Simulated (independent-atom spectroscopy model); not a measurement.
## ZnGeP₂: microprobe k-ratios

Material: ZnGeP₂, density 4.14 g/cm³ (from a cell in the Crystallography Open Database). k-ratios are calculated against notional pure-element standards by Monte Carlo with 8000 tracks; absorption is included, secondary fluorescence is not, and H to Be give no line.

Input settings:

```yaml
task: "epma"
elements: ["Zn", "Ge", "P"]
counts: [1, 1, 2]
density: 4.14   # g/cm^3
beam_energy: 15.0   # keV
take_off_angle: 52.5   # deg
```

Beam 15 keV at normal incidence, take-off angle 52.5°.

```
 line  mass share (%)  k-ratio  k / mass fraction  escaping fraction  mean depth (nm)
Zn Kα            32.7    0.317               0.97               0.99              250
Ge Lα            36.3    0.237               0.65               0.53              440
 P Kα            31.0    0.250               0.81               0.69              420
```

Run: 0.60 s of CPU time on 1 thread of Intel(R) Xeon(R) Processor @ 2.60GHz (shared host), peak memory 0.87 GiB. The time includes the standards where they had not yet been cached.
